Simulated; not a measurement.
A run of the program:

Contents of input.yaml:

```yaml
crystal:
  lattice:
    - [0.0, 3.245, 3.245]
    - [3.245, 0.0, 3.245]
    - [3.245, 3.245, 0.0]
  atoms:
    - { symbol: La, position: [0.0, 0.0, 0.0] }
    - { symbol: Sb, position: [0.5, 0.5, 0.5] }
hamiltonian:
  xc: r2scan
  pseudopotentials: { kind: paw }
kpoints:
  mp_grid: { grid: [7, 7, 7] }
scf:
  occupations: { method: fermi_dirac, width: 0.05 }
output:
  forces: true
  stress: true
  eigenvalues: true
relax:
  f_tol: 0.01
  max_steps: 40
  cell: { stress_tol: 0.05 }
```

Potentials or basis: built-in PAW.

Run with:

```sh
$ dft run input.yaml --threads 2 --pin off --max-ram 5632MiB --backend cpu --events-out ev --progress --plain --runs-dir out
```

Hardware: 2 threads of Arm Neoverse V1, on a shared host.

Q: Estimate the wall time of this run.

A: Wall time 13 s on 2 threads of Arm Neoverse V1 (shared host), peak memory 0.56 GiB. Counts: scf iterations 28, plane waves 1807, k points 20, bands 17, ion steps 5.
